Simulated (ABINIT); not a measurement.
The system is CaSi2.

```
CELL_PARAMETERS angstrom
3.85000 0.00000 0.00000
-1.92500 3.33420 0.00000
0.00000 0.00000 5.20000
ATOMIC_POSITIONS crystal
Ca 0.00000 0.00000 0.00000
Si 0.66667 0.33333 0.60000
Si 0.33333 0.66667 0.40000
```

Measurements of this composition are mostly on another form, of space group No. 166.

Base run:

| Item | Value |
| --- | --- |
| Program | ABINIT 10.8.3 (patched build) |
| Functional | LDA |
| Potentials or basis | PseudoDojo NC SR LDA v0.4 stringent |
| Cutoff | 980 eV |
| k mesh | 8 × 8 × 5 |
| Occupations | fermi-dirac, width 0.05 eV |
| Spin | no spin polarisation |

Its results: band gap on the k mesh none (metal or under the smearing width); pressure -4.9 GPa; largest force 0.855 eV/Å.

Problem. The run is repeated on the same cell with these changes: functional from LDA to PBE; potentials or basis from PseudoDojo NC SR LDA v0.4 stringent to PseudoDojo NC SR PBE v0.4.1 standard; cutoff from 980 eV to 925 eV. What comes out?

Solution. Band gap on the k mesh none (metal or under the smearing width); pressure -1.3 GPa; largest force 0.855 eV/Å.

Wall time of the runs with 3 atoms in the input: PBE band structure, 3.4 min; LDA band structure, 3.5 min. They ran on one thread of Arm Neoverse V2. Launch command: `abinit run.abi > log 2>&1`. Each time covers all that its run computed. The hosts were shared with other jobs.
